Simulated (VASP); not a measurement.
# GeSe (Pnma) in VASP: further runs, part 2 of 2

VASP 6.6.1. The steps go on from the part before.

## 3. Band structure, LDA

INCAR

```
ALGO = Fast
EDIFF = 1E-7
ENCUT = 520
ISIF = 2
ISMEAR = -1
LASPH = T
LCHARG = F
LREAL = F
LWAVE = F
NELM = 100
PREC = Accurate
SIGMA = 0.05
```

KPOINTS

```
k-points
0
Gamma
  3 7 6
```

POSCAR

```
GeSe
1.0
   10.7900000000      0.0000000000      0.0000000000
    0.0000000000      3.8200000000      0.0000000000
    0.0000000000      0.0000000000      4.3800000000
Se Ge
4 4
Direct
    0.1480000000      0.2500000000      0.5030000000
    0.6480000000      0.2500000000      0.9970000000
    0.3520000000      0.7500000000      0.0030000000
    0.8520000000      0.7500000000      0.4970000000
    0.8790000000      0.2500000000      0.1060000000
    0.3790000000      0.2500000000      0.3940000000
    0.6210000000      0.7500000000      0.6060000000
    0.1210000000      0.7500000000      0.8940000000
```

KPOINTS_OPT

```
path GXSYGZURTZ,YT,UX,SR
15
line-mode
reciprocal
 0.0000000000  0.0000000000  0.0000000000  G
 0.0000000000  0.5000000000  0.0000000000  X

 0.0000000000  0.5000000000  0.0000000000  X
 0.0000000000  0.5000000000  0.5000000000  S

 0.0000000000  0.5000000000  0.5000000000  S
 0.0000000000  0.0000000000  0.5000000000  Y

 0.0000000000  0.0000000000  0.5000000000  Y
 0.0000000000  0.0000000000  0.0000000000  G

 0.0000000000  0.0000000000  0.0000000000  G
 0.5000000000  0.0000000000  0.0000000000  Z

 0.5000000000  0.0000000000  0.0000000000  Z
 0.5000000000  0.5000000000  0.0000000000  U

 0.5000000000  0.5000000000  0.0000000000  U
 0.5000000000  0.5000000000  0.5000000000  R

 0.5000000000  0.5000000000  0.5000000000  R
 0.5000000000  0.0000000000  0.5000000000  T

 0.5000000000  0.0000000000  0.5000000000  T
 0.5000000000  0.0000000000  0.0000000000  Z

 0.0000000000  0.0000000000  0.5000000000  Y
 0.5000000000  0.0000000000  0.5000000000  T

 0.5000000000  0.5000000000  0.0000000000  U
 0.0000000000  0.5000000000  0.0000000000  X

 0.0000000000  0.5000000000  0.5000000000  S
 0.5000000000  0.5000000000  0.5000000000  R
```

Potentials or basis: VASP PAW LDA potentials, release 64 (Se, Ge_d).

Started as:

```bash
$ cat potpaw_LDA.64/Se/POTCAR potpaw_LDA.64/Ge_d/POTCAR > POTCAR
$ mpirun -np 1 vasp_std > vasp.out
```

OUTCAR:

```text
EDIFF = 1E-7
   ENCUT = 520
   ISIF = 2
   ISMEAR = -1
   LASPH = T
   LREAL = F
   NELM = 100
   PREC = Accurate

 ion  position               nearest neighbor table
   1  0.148  0.250  0.503-   6 2.54   8 2.58   8 2.58
   2  0.648  0.250  0.997-   5 2.54   7 2.58   7 2.58
   3  0.352  0.750  0.003-   8 2.54   6 2.58   6 2.58
   4  0.852  0.750  0.497-   7 2.54   5 2.58   5 2.58
   5  0.879  0.250  0.106-   2 2.54   4 2.58   4 2.58
   6  0.379  0.250  0.394-   1 2.54   3 2.58   3 2.58
   7  0.621  0.750  0.606-   4 2.54   2 2.58   2 2.58
   8  0.121  0.750  0.894-   3 2.54   1 2.58   1 2.58

  LATTYP: Found a simple orthorhombic cell.
 ALAT       =     3.8200000000
 B/A-ratio  =     1.1465968586
 C/A-ratio  =     2.8246073298

  Lattice vectors:

 A1 = (   0.0000000000,   3.8200000000,   0.0000000000)
 A2 = (   0.0000000000,   0.0000000000,   4.3800000000)
 A3 = (  10.7900000000,   0.0000000000,   0.0000000000)

Analysis of symmetry for initial positions (statically):
=====================================================================
[... 193 lines left out ...]

 k-point     1 :       0.0000    0.0000    0.0000
  band No.  band energies     occupation
      1     -20.2491      2.00000
      2     -20.2461      2.00000
      3     -20.2456      2.00000
      4     -20.2442      2.00000
      5     -20.2439      2.00000
      6     -20.2437      2.00000
[... 1213 lines left out ...]
     47       8.6119      0.00000
     48       8.7778      0.00000

 [... further k-points ...]

------------------------ aborting loop because EDIFF is reached ----------------------------------------

  FORCE on cell =-STRESS in cart. coord.  units (eV):
  Direction    XX          YY          ZZ          XY          YZ          ZX
  --------------------------------------------------------------------------------------
  -------------------------------------------------------------------------------------
  Total       -0.9864990     -1.7087486     -2.4227260      0.0000000      0.0000000      0.0000000
  in kB       -8.7548421    -15.1645603    -21.5008663      0.0000000      0.0000000      0.0000000
  external PRESSURE =     -15.1400896 kB  Pullay stress =       0.0000000 kB

 VOLUME and BASIS-vectors are now :
 -----------------------------------------------------------------------------
  energy-cutoff  :      520.00
  volume of cell :      180.53
      direct lattice vectors                 reciprocal lattice vectors
    10.790000000  0.000000000  0.000000000     0.092678406  0.000000000  0.000000000
     0.000000000  3.820000000  0.000000000     0.000000000  0.261780105  0.000000000
     0.000000000  0.000000000  4.380000000     0.000000000  0.000000000  0.228310502

 POSITION                                       TOTAL-FORCE (eV/Angst)
 -----------------------------------------------------------------------------------
      1.59692      0.95500      2.20314        -0.158023      0.000000      0.064457
      6.99192      0.95500      4.36686        -0.158023      0.000000     -0.064457
      3.79808      2.86500      0.01314         0.158023      0.000000      0.064457
      9.19308      2.86500      2.17686         0.158023      0.000000     -0.064457
      9.48441      0.95500      0.46428         0.059414      0.000000      0.080648
      4.08941      0.95500      1.72572         0.059414      0.000000     -0.080648
      6.70059      2.86500      2.65428        -0.059414     -0.000000      0.080648
      1.30559      2.86500      3.91572        -0.059414     -0.000000     -0.080648
 -----------------------------------------------------------------------------------
    total drift:                               -0.000000     -0.000000      0.000000

  FREE ENERGIE OF THE ION-ELECTRON SYSTEM (eV)
  ---------------------------------------------------
  free  energy   TOTEN  =       -39.1023026246 eV

  energy  without entropy=      -39.1022305310  energy(sigma->0) =      -39.10226658
```

OSZICAR:

```text
N       E                     dE             d eps       ncg     rms          rms(c)
DAV:   1     0.925665807532E+03    0.92567E+03   -0.36591E+04  3896   0.352E+03
DAV:   2     0.144971777172E+03   -0.78069E+03   -0.75148E+03  3072   0.101E+03
DAV:   3    -0.253041320673E+02   -0.17028E+03   -0.16377E+03  3560   0.232E+02
DAV:   4    -0.391202131505E+02   -0.13816E+02   -0.13580E+02  3712   0.722E+01
DAV:   5    -0.395223482048E+02   -0.40214E+00   -0.40128E+00  3536   0.131E+01    0.720E+00
RMM:   6    -0.391505629965E+02    0.37179E+00   -0.60067E-01  3930   0.347E+00    0.430E+00
RMM:   7    -0.391149162633E+02    0.35647E-01   -0.47141E-01  4360   0.234E+00    0.942E-01
RMM:   8    -0.391016338056E+02    0.13282E-01   -0.78834E-02  4109   0.168E+00    0.153E-01
RMM:   9    -0.391021485316E+02   -0.51473E-03   -0.15805E-02  4233   0.651E-01    0.106E-01
RMM:  10    -0.391022394872E+02   -0.90956E-04   -0.26832E-03  4869   0.284E-01    0.392E-02
[... 61 further cycles ...]
DAV:   2     0.118203689181E+05   -0.15908E+05     1920
DAV:   3     0.852768635373E+04   -0.32927E+04     2184
DAV:   4     0.826950277937E+04   -0.25818E+03     2280
DAV:   5     0.826191215510E+04   -0.75906E+01     2176
DAV:   6     0.826163425842E+04   -0.27790E+00     2360
DAV:   7     0.826162806743E+04   -0.61910E-02     2136
DAV:   8     0.826162776040E+04   -0.30703E-03     2408
DAV:   9     0.826162774620E+04   -0.14207E-04     2088
DAV:  10     0.826162774537E+04   -0.82498E-06     1864
DAV:  11     0.826162774532E+04   -0.49109E-07     1320
```

stdout:

```text
POSCAR found type information on POSCAR SeGe
 POSCAR found :  2 types and       8 ions
 scaLAPACK will be used
 LDA part: xc-table for (Slater(with rela. corr.)+CA(PZ))
 , standard interpolation
 POSCAR, INCAR and KPOINTS ok, starting setup
 FFT: planning ... GRIDC
 FFT: planning ... GRID_SOFT
 FFT: planning ... GRID
 WAVECAR not read
 entering main loop
WARNING in EDDRMM: call to ZHEGV failed, returncode =   8  4     43
WARNING in EDDRMM: call to ZHEGV failed, returncode =   6  3     41
WARNING in EDDRMM: call to ZHEGV failed, returncode =   6  3     33
WARNING in EDDRMM: call to ZHEGV failed, returncode =   8  4     40
WARNING in EDDRMM: call to ZHEGV failed, returncode =   6  3     31
WARNING in EDDRMM: call to ZHEGV failed, returncode =   6  3     34
 num prob  num prob  num prob  num prob  num prob  num prob  num prob  num prob  num prob  num prob  num prob  num prob  num prob  num prob  num prob  num prob  num prob WARNING in EDDRMM: call to ZHEGV failed, returncode =   8  4     42
 Start KPOINTS_OPT (optional k-point list driver)
k-point batch [1-32\180]
k-point batch [33-64\180]
k-point batch [65-96\180]
k-point batch [97-128\180]
k-point batch [129-160\180]
k-point batch [161-180\180]
```

Results:

```
Free energy             : -39.1023 eV
Pressure                : -1.5 GPa
Largest force           : 0.171 eV/Å
Band gap on the k mesh  : 0.57 eV, indirect (least direct gap 0.67 eV)
Band gap along the path : 0.57 eV, indirect (least direct gap 0.67 eV)
```

Forces on the atoms (eV/Å):
```
Se  -0.158  0.000  0.064
Se  -0.158  0.000 -0.064
Se   0.158  0.000  0.064
Se   0.158  0.000 -0.064
Ge   0.059  0.000  0.081
Ge   0.059  0.000 -0.081
Ge  -0.059  0.000  0.081
Ge  -0.059  0.000 -0.081
```

Stress tensor (GPa, compression positive):
```
-0.88  0.00  0.00
 0.00 -1.52  0.00
 0.00  0.00 -2.15
```

Levels at the corners of the path, in eV from the valence-band top:
```
point  band 38  band 39  band 40  band 41  band 42  band 43
    Γ    -1.11    -0.82    -0.10     0.57     2.60     2.67
    X    -1.50    -1.23    -1.23     1.08     1.08     1.13
    X    -1.50    -1.23    -1.23     1.08     1.08     1.13
    S    -2.27    -1.56    -1.56     2.90     2.90     3.22
    S    -2.27    -1.56    -1.56     2.90     2.90     3.22
    Y    -1.05    -0.42    -0.42     1.27     1.27     2.02
    Y    -1.05    -0.42    -0.42     1.27     1.27     2.02
    Γ    -1.11    -0.82    -0.10     0.57     2.60     2.67
    Γ    -1.11    -0.82    -0.10     0.57     2.60     2.67
    Z    -1.63    -0.40    -0.40     2.28     2.28     2.46
    Z    -1.63    -0.40    -0.40     2.28     2.28     2.46
    U    -1.63    -1.63    -1.63     1.42     1.42     1.42
    U    -1.63    -1.63    -1.63     1.42     1.42     1.42
    R    -1.50    -1.50    -1.50     2.49     2.49     2.49
    R    -1.50    -1.50    -1.50     2.49     2.49     2.49
    T    -0.67    -0.52    -0.52     1.32     1.32     1.99
    T    -0.67    -0.52    -0.52     1.32     1.32     1.99
    Z    -1.63    -0.40    -0.40     2.28     2.28     2.46
    Y    -1.05    -0.42    -0.42     1.27     1.27     2.02
    T    -0.67    -0.52    -0.52     1.32     1.32     1.99
    U    -1.63    -1.63    -1.63     1.42     1.42     1.42
    X    -1.50    -1.23    -1.23     1.08     1.08     1.13
    S    -2.27    -1.56    -1.56     2.90     2.90     3.22
    R    -1.50    -1.50    -1.50     2.49     2.49     2.49
```

## 4. Band structure, PBEsol

INCAR

```
SYSTEM = GeSe
ALGO     = Fast           ! electronic algorithm
EDIFF    = 1E-7           ! SCF threshold, eV
ENCUT    = 520            ! plane-wave cutoff, eV
GGA      = PS             ! functional
ISIF     = 2              ! what is computed and relaxed
ISMEAR   = -1             ! smearing method
LASPH    = .True.         ! aspherical terms in the spheres
LCHARG   = .False.        ! write CHGCAR
LREAL    = .False.        ! projectors in reciprocal space
LWAVE    = .False.        ! write WAVECAR
NELM     = 80             ! most SCF steps
PREC     = Accurate       ! precision mode
SIGMA    = 0.05           ! smearing width, eV
```

KPOINTS

```
k-points
0
Gamma
  3 7 6
  0 0 0
```

POSCAR is that of step 3.

KPOINTS_OPT is that of step 3.

Potentials or basis: VASP PAW PBE potentials, release 64 (Se, Ge_d).

Started as:

```bash
$ cat potpaw_PBE.64/Se/POTCAR potpaw_PBE.64/Ge_d/POTCAR > POTCAR
$ mpirun -np 1 vasp_std > vasp.out
```

Results (log left out):

```
Free energy             : -36.9613 eV
Pressure                : 0.0 GPa
Largest force           : 0.211 eV/Å
Band gap on the k mesh  : 0.57 eV, indirect (least direct gap 0.67 eV)
Band gap along the path : 0.57 eV, indirect (least direct gap 0.67 eV)
```

Forces in eV/Å, atoms in the order of the input:
```
Se  -0.211  0.000  0.004
Se  -0.211  0.000 -0.004
Se   0.211  0.000  0.004
Se   0.211  0.000 -0.004
Ge   0.143  0.000  0.009
Ge   0.143  0.000 -0.009
Ge  -0.143  0.000  0.009
Ge  -0.143  0.000 -0.009
```

Stress tensor (GPa, compression positive):
```
 0.63  0.00  0.00
 0.00  0.00  0.00
 0.00  0.00 -0.64
```

Levels at the corners of the path, in eV from the valence-band top:
| point | band 37 | band 38 | band 39 | band 40 | band 41 | band 42 | band 43 | band 44 |
| --- | --- | --- | --- | --- | --- | --- | --- | --- |
| Γ | -1.34 | -1.12 | -0.84 | -0.10 | 0.57 | 2.57 | 2.64 | 2.70 |
| X | -1.50 | -1.50 | -1.24 | -1.24 | 1.07 | 1.07 | 1.15 | 1.15 |
| X | -1.50 | -1.50 | -1.24 | -1.24 | 1.07 | 1.07 | 1.15 | 1.15 |
| S | -2.29 | -2.29 | -1.58 | -1.58 | 2.91 | 2.91 | 3.23 | 3.23 |
| S | -2.29 | -2.29 | -1.58 | -1.58 | 2.91 | 2.91 | 3.23 | 3.23 |
| Y | -1.05 | -1.05 | -0.42 | -0.42 | 1.28 | 1.28 | 2.05 | 2.05 |
| Y | -1.05 | -1.05 | -0.42 | -0.42 | 1.28 | 1.28 | 2.05 | 2.05 |
| Γ | -1.34 | -1.12 | -0.84 | -0.10 | 0.57 | 2.57 | 2.64 | 2.70 |
| Γ | -1.34 | -1.12 | -0.84 | -0.10 | 0.57 | 2.57 | 2.64 | 2.70 |
| Z | -1.66 | -1.66 | -0.41 | -0.41 | 2.26 | 2.26 | 2.46 | 2.46 |
| Z | -1.66 | -1.66 | -0.41 | -0.41 | 2.26 | 2.26 | 2.46 | 2.46 |
| U | -1.63 | -1.63 | -1.63 | -1.63 | 1.42 | 1.42 | 1.42 | 1.42 |
| U | -1.63 | -1.63 | -1.63 | -1.63 | 1.42 | 1.42 | 1.42 | 1.42 |
| R | -1.51 | -1.51 | -1.51 | -1.51 | 2.49 | 2.49 | 2.49 | 2.49 |
| R | -1.51 | -1.51 | -1.51 | -1.51 | 2.49 | 2.49 | 2.49 | 2.49 |
| T | -0.68 | -0.68 | -0.51 | -0.51 | 1.33 | 1.33 | 2.00 | 2.00 |
| T | -0.68 | -0.68 | -0.51 | -0.51 | 1.33 | 1.33 | 2.00 | 2.00 |
| Z | -1.66 | -1.66 | -0.41 | -0.41 | 2.26 | 2.26 | 2.46 | 2.46 |
| Y | -1.05 | -1.05 | -0.42 | -0.42 | 1.28 | 1.28 | 2.05 | 2.05 |
| T | -0.68 | -0.68 | -0.51 | -0.51 | 1.33 | 1.33 | 2.00 | 2.00 |
| U | -1.63 | -1.63 | -1.63 | -1.63 | 1.42 | 1.42 | 1.42 | 1.42 |
| X | -1.50 | -1.50 | -1.24 | -1.24 | 1.07 | 1.07 | 1.15 | 1.15 |
| S | -2.29 | -2.29 | -1.58 | -1.58 | 2.91 | 2.91 | 3.23 | 3.23 |
| R | -1.51 | -1.51 | -1.51 | -1.51 | 2.49 | 2.49 | 2.49 | 2.49 |

Caveat: the PAW data sets were made with another functional, which shifts forces and pressure a little.

## 5. Summary

| level | potentials or basis | further INCAR settings | gap on the mesh (eV) | pressure (GPa) | largest force (eV/Å) |
| --- | --- | --- | --- | --- | --- |
| PBE | VASP PAW PBE potentials, release 64 (Se, Ge_d) | ALGO = Normal; EDIFF = 1e-07 | 0.63 | - | - |
| LDA | VASP PAW LDA potentials, release 64 (Se, Ge_d) | ALGO = Fast; EDIFF = 1e-07 | 0.57 | -1.5 | 0.17 |
| PBEsol | VASP PAW PBE potentials, release 64 (Se, Ge_d) | ALGO = Fast; EDIFF = 1e-07 | 0.57 | 0.0 | 0.21 |

Alike in all rows: task band structure; no spin polarisation; cell as given; k mesh 3 × 7 × 6; cutoff (eV) 520; smearing fermi-dirac 0.05 eV.

Caveats: the PAW data sets were made with another functional, which shifts forces and pressure a little (some runs).

Absolute energies hang on the potentials; compare differences alone.
